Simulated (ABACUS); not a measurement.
AlP:

```
CELL_PARAMETERS angstrom
0.00000 2.72550 2.72550
2.72550 0.00000 2.72550
2.72550 2.72550 0.00000
ATOMIC_POSITIONS crystal
P 0.75000 0.75000 0.75000
Al 0.00000 0.00000 0.00000
```

Program: ABACUS 3.10.1. Alike in all runs: task single point; no spin polarisation; cell as given; smearing fermi-dirac 0.05 eV.

Order these runs on this cell by their band gap on the k mesh, lowest first.
A. level PBEsol; potentials or basis PseudoDojo NC SR 0.4.1 PBEsol standard, plane waves; k mesh 8 × 8 × 8; cutoff (eV) 599; SCF threshold on the density 1e-08; eigensolver dav; mesh quality not flagged
B. level PBE0-type (share 0.1); potentials or basis PseudoDojo NC SR 0.4.1 PBE standard, DZP LCAO (the cutoffs set its grid); k mesh 4 × 4 × 4; cutoff (eV) 1361; SCF threshold on the density 1e-07; eigensolver genelpa; share of exact exchange 0.1; threshold of the auxiliary basis 0.001; range of the exchange potential (exx_ccp_rmesh_times) 2.5; mesh quality coarse
C. level PBE0-type (share 0.25); potentials or basis PseudoDojo NC SR 0.4.1 PBE standard, DZP LCAO (the cutoffs set its grid); k mesh 4 × 4 × 4; cutoff (eV) 1361; SCF threshold on the density 1e-07; eigensolver genelpa; share of exact exchange 0.25; threshold of the auxiliary basis 0.001; range of the exchange potential (exx_ccp_rmesh_times) 2.5; mesh quality coarse
D. level PBE0-type (share 0.4); potentials or basis PseudoDojo NC SR 0.4.1 PBE standard, DZP LCAO (the cutoffs set its grid); k mesh 4 × 4 × 4; cutoff (eV) 1361; SCF threshold on the density 1e-07; eigensolver genelpa; share of exact exchange 0.4; threshold of the auxiliary basis 0.001; range of the exchange potential (exx_ccp_rmesh_times) 2.5; mesh quality coarse

A (1.43 eV), B (2.11 eV), C (2.96 eV), D (3.84 eV).

Caveats: some runs use coarse meshes; the atomic orbitals were generated for these runs and aren't a published set (some runs); the hybrid runs on potentials with a model core (some runs); gaps of hybrids in this basis differ from plane-wave ones by up to 0.1 eV (some runs); the basis of atomic orbitals isn't converged, which shifts pressures, moduli and gaps (some runs).

A k mesh can miss the band edges.

Wall-clock times with 2 atoms in the input: PBEsol single point, 1.1 s on 4 MPI ranks of Intel Xeon 6975P-C (Granite Rapids); PBE0-type single point (3 runs), 46 to 61 s each on 8 threads of AMD EPYC 9R45 (Zen 5). Launch command of the longest: `OMP_NUM_THREADS=8 abacus > log`. This isn't a like-for-like benchmark. The hosts were shared, so the times are rough.
